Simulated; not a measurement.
TiRh: the effect of functional

TiRh:

```
Rh Ti
1.0
     3.05161    0.00000    0.00000
     0.00000    3.05161    0.00000
     0.00000    0.00000    3.05161
Rh Ti
1 1
Direct
  0.00000 0.00000 0.00000
  0.50000 0.50000 0.50000
```

The cell comes from a database or a generator and needn't be the stable form of this composition.

The cell isn't the ideal one: volume scaled by 0.94.

Alike in all runs:

```yaml
Program: an electronic-structure code
Task: single point
Potentials_or_basis: all-electron LAPW, scalar-relativistic
Basis_error_allowed: 0.001 eV/atom
k_mesh: 9 × 9 × 9
Occupations: fermi-dirac, width 0.05 eV
Spin: no spin polarisation
```

| functional | cutoff | pressure (GPa) |
| --- | --- | --- |
| LDA | 274 eV (chosen from the basis error) | ? |
| PBEsol | 275 eV (chosen from the basis error) | 4.2 |
| r2SCAN | 275 eV (chosen from the basis error) | 8.5 |

Problem. What does the run with functional LDA give?

Solution. Pressure -1.4 GPa.

Wall time of the runs with 2 atoms in the input: LDA single point, 6.3 s; PBEsol single point, 7.1 s; r2SCAN single point, 8.7 s. They ran on one thread of AMD EPYC 7R43 (Zen 3). Each time covers all that its run computed. The hosts were shared, so the times are rough. The program was a development build.
